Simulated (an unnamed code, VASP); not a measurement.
# InAs in two plane-wave programs, part 2 of 2

Aim: how closely do two programs agree when they are given the same cell, functional and k mesh? The cell is taken from a series of runs on this material, whose earlier steps may have relaxed, scaled, displaced or heated it; both programs get it as it stands.

VASP 6.6.1 and the unnamed code.

So far: The starting structure; the unnamed code: zone-centre phonons, PBEsol.

## 3. VASP: zone-centre phonons, PBEsol

Level of this step: PBEsol; plane waves and PAW (As, In_d) (VASP).

The same cell, functional, mesh and smearing now go to VASP, with its own data sets.

Lines of VASP's logs that name or quote its potential files are left out.

File INCAR:

```
SYSTEM = InAs
PREC = Accurate
ENCUT = 500
EDIFF = 1E-08
NELM = 120
ISMEAR = 1
SIGMA = 0.2
LREAL = .FALSE.
ALGO = Normal
GGA = PS
NBANDS = 15
LORBIT = 11
LWAVE = .FALSE.
LCHARG = .FALSE.
ISIF = 2
IBRION = 8
LASPH = .TRUE.
GGA_COMPAT = .FALSE.
KPAR = 2
```

File POSCAR:

```
InAs
1.0
   -0.0626461023      2.9844442256      3.1086853654
    2.9844442256     -0.0626461023      3.1086853654
    2.9217981233      2.9217981233      0.0000000000
As In
1 1
Direct
    0.7464619648      0.7464619648      0.7535380352
    0.0035380352      0.0035380352      0.9964619648
```

File KPOINTS:

```
Automatic mesh
0
Gamma
12 12 12
0 0 0
```

PAW data sets: As and In_d (PBE family, release 64).

Launch:

```bash
$ mpirun -np 2 vasp_std
```

Numbers of over 12 decimals in the logs are rounded to 6 here.

The log of the run:

```text
[banner, memory and clock lines left out]
running    2 mpi-ranks, on    1 nodes
 distrk:  each k-point on    1 cores,    2 groups
 distr:  one band on    1 cores,    1 groups

 POSCAR found type information on POSCAR AsIn
 POSCAR found :  2 types and       2 ions
|                                                                             |
|               ----> ADVICE to this user running VASP <----                  |
|                                                                             |
|     You enforced a specific xc type in the INCAR file but a different       |
|     [... a line on the potential file left out ...]
|     I HOPE YOU KNOW WHAT YOU ARE DOING!                                     |
|                                                                             |

 LDA part: xc-table for (Slater+PW92), standard interpolation
 POSCAR, INCAR and KPOINTS ok, starting setup
 FFT: planning ... GRIDC
 FFT: planning ... GRID_SOFT
 FFT: planning ... GRID
 WAVECAR not read
 entering main loop
       N       E                     dE             d eps       ncg     rms          rms(c)
DAV:   1     0.111187085252E+03    0.11119E+03   -0.82173E+03  8429   0.125E+03
DAV:   2    -0.116699733701E+01   -0.11235E+03   -0.10816E+03  9030   0.299E+02
DAV:   3    -0.857432614957E+01   -0.74073E+01   -0.73603E+01 10976   0.783E+01
DAV:   4    -0.875934537784E+01   -0.18502E+00   -0.18497E+00 10289   0.137E+01
DAV:   5    -0.876749210658E+01   -0.81467E-02   -0.81466E-02 12503   0.246E+00    0.445E+00
DAV:   6    -0.850168582421E+01    0.26581E+00   -0.40429E-01 13334   0.121E+01    0.243E+00
DAV:   7    -0.846946111815E+01    0.32225E-01   -0.11395E-01 11837   0.350E+00    0.684E-01
DAV:   8    -0.846787345654E+01    0.15877E-02   -0.13220E-02 10922   0.139E+00    0.203E-01
DAV:   9    -0.846809206017E+01   -0.21860E-03   -0.90305E-04 10573   0.284E-01    0.113E-01
DAV:  10    -0.846815995704E+01   -0.67897E-04   -0.13399E-04 13166   0.174E-01    0.680E-02
DAV:  11    -0.846817891696E+01   -0.18960E-04   -0.55686E-05 10045   0.112E-01    0.492E-02
DAV:  12    -0.846817835664E+01    0.56033E-06   -0.63812E-06 10077   0.299E-02    0.717E-03
DAV:  13    -0.846817846126E+01   -0.10462E-06   -0.13313E-06 11095   0.648E-03    0.271E-03
DAV:  14    -0.846817836722E+01    0.94045E-07   -0.79096E-08 10234   0.263E-03    0.159E-03
DAV:  15    -0.846817842066E+01   -0.53440E-07   -0.38529E-09  8064   0.800E-04    0.480E-04
DAV:  16    -0.846817842507E+01   -0.44165E-08   -0.17366E-09  5859   0.369E-04
   1 F= -.84681784E+01 E0= -.84682407E+01  d E =0.186895E-03
 Linear response reoptimize wavefunctions to high precision
DAV:   1    -0.846817842599E+01   -0.92155E-09   -0.90000E-10  8141   0.262E-04
DAV:   2    -0.846817842599E+01    0.38654E-11   -0.12329E-10  4970   0.107E-04
 Linear response DOF=           4
 Linear response progress:
  Degree of freedom:   1/  4
       N       E                     dE             d eps       ncg     rms          rms(c)
RMM:   1    -0.465443237655E-01   -0.46544E-01    0.64478E-02 53824   0.153E+00
RMM:   2    -0.442991024765E-01    0.22452E-02    0.13537E-03 40828   0.567E-01    0.105E-01
RMM:   3    -0.449696651185E-01   -0.67056E-03   -0.18069E-03 48204   0.236E-01    0.463E-02
RMM:   4    -0.451723694926E-01   -0.20270E-03   -0.13742E-04 48621   0.778E-02    0.112E-02
RMM:   5    -0.452148043895E-01   -0.42435E-04   -0.16857E-05 50295   0.313E-02    0.488E-03
RMM:   6    -0.452015747191E-01    0.13230E-04   -0.19040E-06 48867   0.842E-03    0.150E-03
RMM:   7    -0.451994720187E-01    0.21027E-05   -0.18407E-07 53395   0.253E-03    0.955E-04
RMM:   8    -0.452001246358E-01   -0.65262E-06   -0.80922E-08 48780   0.109E-03    0.429E-04
RMM:   9    -0.452006680564E-01   -0.54342E-06    0.16885E-08 51747   0.379E-04    0.105E-04
RMM:  10    -0.452007349914E-01   -0.66935E-07    0.97454E-08 54974   0.147E-04    0.584E-05
RMM:  11    -0.452007312935E-01    0.36979E-08   -0.82749E-08 52390   0.605E-05    0.109E-05
 first order change of Fermi-energy   0.22228E-03
 force on displaced ion       1 direction 1 :  -7.550  -0.091  -0.001
 Linear response progress:
  Degree of freedom:   2/  4
       N       E                     dE             d eps       ncg     rms          rms(c)
RMM:   1    -0.470851464246E-01   -0.47085E-01    0.63597E-02 17048   0.159E+00
RMM:   2    -0.444365239807E-01    0.26486E-02    0.13510E-03 13263   0.579E-01    0.111E-01
RMM:   3    -0.451589406313E-01   -0.72242E-03   -0.19029E-03 15416   0.243E-01    0.486E-02
RMM:   4    -0.453792424772E-01   -0.22030E-03   -0.15086E-04 15680   0.815E-02    0.116E-02
RMM:   5    -0.454189197788E-01   -0.39677E-04   -0.18218E-05 16308   0.320E-02    0.555E-03
RMM:   6    -0.454034074381E-01    0.15512E-04   -0.23178E-06 15693   0.888E-03    0.157E-03
RMM:   7    -0.454023493029E-01    0.10581E-05   -0.15152E-07 16860   0.266E-03    0.107E-03
RMM:   8    -0.454029579363E-01   -0.60863E-06   -0.10106E-07 15278   0.119E-03    0.595E-04
RMM:   9    -0.454035293360E-01   -0.57140E-06    0.73908E-08 16397   0.424E-04    0.116E-04
RMM:  10    -0.454035712017E-01   -0.41866E-07   -0.22561E-09 17508   0.163E-04    0.665E-05
RMM:  11    -0.454035793852E-01   -0.81834E-08   -0.56266E-08 16488   0.677E-05    0.181E-05
 first order change of Fermi-energy  -0.24051E+01
 force on displaced ion       1 direction 3 :  -0.000  -0.000  -7.911
 Linear response progress:
  Degree of freedom:   3/  4
       N       E                     dE             d eps       ncg     rms          rms(c)
RMM:   1    -0.233131927606E+00   -0.23313E+00   -0.89485E-02 35121   0.492E+00
RMM:   2    -0.235678867388E+00   -0.25469E-02   -0.13323E-02 44362   0.105E+00    0.770E-02
RMM:   3    -0.235628306002E+00    0.50561E-04   -0.15810E-03 48162   0.323E-01    0.378E-02
RMM:   4    -0.235416438705E+00    0.21187E-03   -0.14428E-04 49303   0.108E-01    0.206E-02
RMM:   5    -0.235357326259E+00    0.59112E-04   -0.26792E-05 51348   0.400E-02    0.737E-03
RMM:   6    -0.235350874942E+00    0.64513E-05   -0.35629E-06 51240   0.137E-02    0.188E-03
RMM:   7    -0.235361129496E+00   -0.10255E-04    0.20370E-07 52580   0.399E-03    0.806E-04
RMM:   8    -0.235360097261E+00    0.10322E-05    0.29689E-07 51805   0.170E-03    0.365E-04
RMM:   9    -0.235359864314E+00    0.23295E-06    0.36864E-08 54582   0.760E-04    0.966E-05
RMM:  10    -0.235359826743E+00    0.37571E-07   -0.55136E-08 54825   0.332E-04    0.220E-05
RMM:  11    -0.235359924548E+00   -0.97806E-07    0.26319E-08 55204   0.170E-04    0.176E-05
RMM:  12    -0.235359971950E+00   -0.47402E-07    0.49423E-08 56577   0.100E-04    0.278E-05
RMM:  13    -0.235359975072E+00   -0.31213E-08    0.13273E-08 51128   0.702E-05    0.229E-05
 first order change of Fermi-energy  -0.39357E-04
 force on displaced ion       2 direction 1 :  -7.556  -0.088  -0.000
 Linear response progress:
  Degree of freedom:   4/  4
       N       E                     dE             d eps       ncg     rms          rms(c)
RMM:   1    -0.233568428984E+00   -0.23357E+00   -0.97164E-02 11343   0.484E+00
RMM:   2    -0.235993963869E+00   -0.24255E-02   -0.13123E-02 14252   0.103E+00    0.788E-02
RMM:   3    -0.235933604293E+00    0.60360E-04   -0.15105E-03 15474   0.317E-01    0.403E-02
RMM:   4    -0.235731428401E+00    0.20218E-03   -0.14504E-04 15837   0.107E-01    0.208E-02
RMM:   5    -0.235683508423E+00    0.47920E-04   -0.26898E-05 16475   0.401E-02    0.740E-03
RMM:   6    -0.235684147224E+00   -0.63880E-06   -0.43563E-06 16489   0.134E-02    0.197E-03
RMM:   7    -0.235694970651E+00   -0.10823E-04   -0.10428E-06 16750   0.407E-03    0.872E-04
RMM:   8    -0.235693704222E+00    0.12664E-05   -0.20271E-07 16650   0.174E-03    0.419E-04
RMM:   9    -0.235693252692E+00    0.45153E-06    0.13034E-07 17095   0.780E-04    0.848E-05
RMM:  10    -0.235693250550E+00    0.21422E-08    0.22038E-07 17827   0.346E-04    0.405E-05
RMM:  11    -0.235693283700E+00   -0.33150E-07    0.28716E-07 17359   0.174E-04    0.185E-05
RMM:  12    -0.235693302776E+00   -0.19075E-07    0.12471E-07 17338   0.101E-04    0.812E-06
RMM:  13    -0.235693331081E+00   -0.28305E-07    0.67996E-08 17093   0.643E-05    0.232E-06
RMM:  14    -0.235693327320E+00    0.37609E-08    0.28890E-08 17092   0.445E-05    0.343E-06
 first order change of Fermi-energy   0.24062E+01
 force on displaced ion       2 direction 3 :  -0.000  -0.000  -7.904
 Linear response finished
```

From OUTCAR (step 3):

```text
ion  position               nearest neighbor table
   1  0.746  0.746  0.754-   2 2.61   2 2.61   2 2.63   2 2.63
   2  0.004  0.004  0.996-   1 2.61   1 2.61   1 2.63   1 2.63

  LATTYP: Found a body centered orthorhombic cell.
 ALAT       =     4.1320465325
 B/A-ratio  =     1.0428818828
 C/A-ratio  =     1.5046710345

 Subroutine GETGRP returns: Found  4 space group operations
 (whereof  4 operations were pure point group operations)

The static configuration has the point symmetry C_2v.

 Found    280 irreducible k-points:

   k-points           NKPTS =    280   k-points in BZ     NKDIM =    280   number of bands    NBANDS=     15

   dimension x,y,z NGX =    32 NGY =   32 NGZ =   30
   dimension x,y,z NGXF=    64 NGYF=   64 NGZF=   60

   ENCUT  =  500.0 eV  36.75 Ry    6.06 a.u.   7.86  7.86  7.53*2*pi/ulx,y,z

   NELECT =      18.0000    total number of electrons

 k-points in reciprocal lattice and weights: Automatic mesh
   0.00000000  0.00000000  0.00000000       0.001
   0.08333333  0.00000000  0.00000000       0.002
   0.16666667  0.00000000  0.00000000       0.002
   0.25000000 -0.00000000  0.00000000       0.002
   0.33333333  0.00000000  0.00000000       0.002
   0.41666667  0.00000000  0.00000000       0.002
   0.50000000 -0.00000000  0.00000000       0.001
   0.08333333  0.08333333  0.00000000       0.001
   0.16666667  0.08333333  0.00000000       0.002
[...]
0.25000000  0.25000000  0.50000000       0.001
  -0.25000000  0.25000000  0.50000000       0.001

 average (electrostatic) potential at core
       1 -49.5123       2 -96.4446

  Total        0.5659728      0.5659728      0.0311282      0.5387082      0.0000000      0.0000000
  in kB       16.3818835     16.3818835      0.9009938     15.5927192      0.0000000      0.0000000
  external PRESSURE =      11.2215869 kB  Pullay stress =       0.0000000 kB

  energy-cutoff  :      500.00
  volume of cell :       55.35
      direct lattice vectors                 reciprocal lattice vectors
    -0.062646102  2.984444226  3.108685365    -0.164090968  0.164090968  0.160839693
     2.984444226 -0.062646102  3.108685365     0.164090968 -0.164090968  0.160839693
     2.921798123  2.921798123  0.000000000     0.171127497  0.171127497 -0.160839693

 POSITION                                       TOTAL-FORCE (eV/Angst)
 -----------------------------------------------------------------------------------
      4.38270      4.38270      4.64103         0.000000      0.000000     -0.000768
      2.92180      2.92180      0.02200        -0.000000     -0.000000      0.000768
 -----------------------------------------------------------------------------------
    total drift:                               -0.000019     -0.000019      0.000286

 Eigenvectors and eigenvalues of the dynamical matrix
 ----------------------------------------------------

   1 f  =    6.529267 THz    41.024595 2PiTHz  217.792905 cm-1    27.002867 meV
             X         Y         Z           dx          dy          dz
      4.382697  4.382697  4.641031    -0.000000   -0.000000    0.778042
      2.921798  2.921798  0.021997     0.000000    0.000000   -0.628212

   2 f  =    6.418467 THz    40.328416 2PiTHz  214.097007 cm-1    26.544634 meV
             X         Y         Z           dx          dy          dz
      4.382697  4.382697  4.641031     0.550028    0.550028    0.000000
      2.921798  2.921798  0.021997    -0.444375   -0.444375   -0.000000

   3 f  =    6.342453 THz    39.850810 2PiTHz  211.561472 cm-1    26.230268 meV
             X         Y         Z           dx          dy          dz
      4.382697  4.382697  4.641031     0.549937   -0.549937   -0.000000
      2.921798  2.921798  0.021997    -0.444487    0.444487    0.000000

   4 f/i=    0.000501 THz     0.003148 2PiTHz    0.016711 cm-1     0.002072 meV
             X         Y         Z           dx          dy          dz
      4.382697  4.382697  4.641031     0.444375    0.444375    0.000000
      2.921798  2.921798  0.021997     0.550028    0.550028    0.000000

   5 f/i=    0.001419 THz     0.008914 2PiTHz    0.047321 cm-1     0.005867 meV
             X         Y         Z           dx          dy          dz
      4.382697  4.382697  4.641031    -0.000000    0.000000    0.628212
      2.921798  2.921798  0.021997    -0.000000    0.000000    0.778042

   6 f/i=    0.001786 THz     0.011222 2PiTHz    0.059576 cm-1     0.007386 meV
             X         Y         Z           dx          dy          dz
      4.382697  4.382697  4.641031    -0.444487    0.444487   -0.000000
      2.921798  2.921798  0.021997    -0.549937    0.549937   -0.000000

 ELASTIC MODULI CONTR FROM IONIC RELAXATION (kBar)
 Direction    XX          YY          ZZ          XY          YZ          ZX
 --------------------------------------------------------------------------------
 XX          -1.3427     -1.3427     -2.7367    -17.5638      0.0000      0.0000
 YY          -1.3427     -1.3427     -2.7367    -17.5638      0.0000      0.0000
 ZZ          -2.7367     -2.7367     -5.5781    -35.7995      0.0000      0.0000
 XY         -17.5638    -17.5638    -35.7995   -229.7569      0.0000      0.0000
 YZ           0.0000      0.0000      0.0000      0.0000   -238.4497    -33.4719
 ZX           0.0000      0.0000      0.0000      0.0000    -33.4719   -228.7207
 --------------------------------------------------------------------------------
```

The gap is under twice the smearing width, so the edge states are partly filled and the run can't tell a small gap from a semimetal. Methfessel-Paxton smearing is not meant for a cell with a gap.

## 4. Comparison

Known differences besides the potentials themselves: the data sets hold 28 valence electrons in the unnamed code (on its PAW soft_1 files) and 18 in VASP; the cutoff is 420 eV in the unnamed code and 500 eV in VASP; the unnamed code makes its cores anew for this functional, VASP keeps those of its PBE data sets. Total energies have different zeros and are not compared.

Compared:

| quantity | unnamed code | VASP | difference |
| --- | --- | --- | --- |
| optical mode 1 (cm⁻¹) | 211.1 | 211.6 | -0.23 % |
| optical mode 2 (cm⁻¹) | 213.7 | 214.1 | -0.20 % |
| optical mode 3 (cm⁻¹) | 217.4 | 217.8 | -0.18 % |

Modes are paired by rising frequency, not by their patterns, so a pair may set unlike modes beside each other; they are those without the splitting of longitudinal modes.

## 5. Outcome

```json
{"r.m.s. difference of the optical zone-centre modes, each program's sorted by frequency (zone-centre phonons, PBEsol)": "0.44 cm⁻¹"}
```

In words: The r.m.s. difference of the optical zone-centre modes, each program's sorted by frequency is 0.44 cm⁻¹ (zone-centre phonons, PBEsol). The data sets hold unlike numbers of valence electrons (28 in the unnamed code and 18 in VASP), so part of the differences may come from the potentials. How closely two codes agree says nothing of how well the functional describes the real material.

[Lines on the potential files, build, host, timing and source positions are cut from VASP's logs without a mark.]

[Logs are printed without paths, hosts, clocks, repeated set-up lines and the standing remarks that a program may print on its own settings, such as how far it seeks lower states.]

[Hosts, paths, dates, database ids (printed as entryN), source tags and the programs' standing remarks are cut or masked in the printed files.]

[VASP runs that did not converge can be left out without a line of their own.]
